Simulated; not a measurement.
# NaGa4: the cost of one run

Program: an electronic-structure code. Level of theory: reference: DFT PBE, plane waves, PAW, scalar-relativistic, no spin polarisation. These are calculated values, not measurements.

## Step 1: The structure to begin with

The structure is tetragonal, space group I4/mmm (No. 139). The conventional cell has a = 4.223 Å, b = 4.223 Å, c = 11.191 Å, α = 90.00°, β = 90.00°, γ = 90.00°. Around Ga (site symmetry 4mm) lie 5 Ga at 2.57 to 2.66 Å. Around Na (site symmetry 4/mmm) lie 16 Ga at 3.27 to 3.51 Å. Ga (site symmetry -4m2) is surrounded by 4 Ga at 2.57 Å.

As a file:

```
CELL_PARAMETERS angstrom
0.00000 4.22336 0.00000
4.22336 0.00000 0.00000
2.11168 2.11168 -5.59548
ATOMIC_POSITIONS crystal
Ga 0.38100 0.38100 0.23800
Ga 0.61900 0.61900 0.76200
Na 0.00000 0.00000 0.00000
Ga 0.75000 0.25000 0.50000
Ga 0.25000 0.75000 0.50000
```

## Step 2: Reference

File input.yaml:

```yaml
crystal:
  lattice:
    - [0.0, 4.223364, 0.0]
    - [4.223364, 0.0, 0.0]
    - [2.111682, 2.111682, -5.595482]
  atoms:
    - { symbol: Ga, position: [0.381, 0.381, 0.238] }
    - { symbol: Ga, position: [0.619, 0.619, 0.762] }
    - { symbol: Na, position: [0.0, 0.0, 0.0] }
    - { symbol: Ga, position: [0.75, 0.25, 0.5] }
    - { symbol: Ga, position: [0.25, 0.75, 0.5] }
  symmetry: { tolerance: 0.0003 }
kpoints:
  mp_grid: { grid: [5, 5, 5], shift: [0, 0, 0] }
magnetization:
  spin_polarized: false
scf:
  occupations: { method: gaussian, width: 0.1887 }
hamiltonian:
  pseudopotentials: { kind: paw }
  xc: pbe
basis:
  ecutwfc: 420
output:
  forces: true
  stress: true
  eigenvalues: true
```

Launch:

```
> dft run input.yaml --threads 1 --pin off --max-ram 2560MiB --backend cpu --events-out ev --progress --plain --runs-dir out
```

What time and memory should one allow on 1 thread of AMD EPYC 9R45 (Zen 5), shared host?

About 1.2 s, with a peak of 0.43 GiB.
